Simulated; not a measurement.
The system is SnSb (Stistaite).

```xyz
2
Lattice="2.1534 1.2433 3.5737 -2.1534 1.2433 3.5737 0.0000 -2.4865 3.5737" Properties=species:S:1:pos:R:3 pbc="T T T"
Sb    0.0000    0.0000    5.3606
Sn    0.0000    0.0000    0.0000
```

Base run:

```yaml
Program: an electronic-structure code
Functional: PBE
Potentials_or_basis: all-electron LAPW, scalar-relativistic
Cutoff: 203 eV (chosen from the basis error)
Basis_error_allowed: 0.001 eV/atom
k_mesh: 8 × 8 × 8
Occupations: fermi-dirac, width 0.05 eV
Spin: no spin polarisation
```

Its results: pressure 1.8 GPa.

Task: The run is repeated on the same cell with these changes: functional from PBE to BLYP. What comes out?

Result: Pressure 6.1 GPa.

BLYP binds less tightly than PBE, so the same cell stands under more pressure.

Of two timed runs behind this (inputs of 2 atoms), the shorter needed 21 s of wall time and the longer 23 s, on one thread of Arm Neoverse V1. The hosts were shared, and the program was a development build.
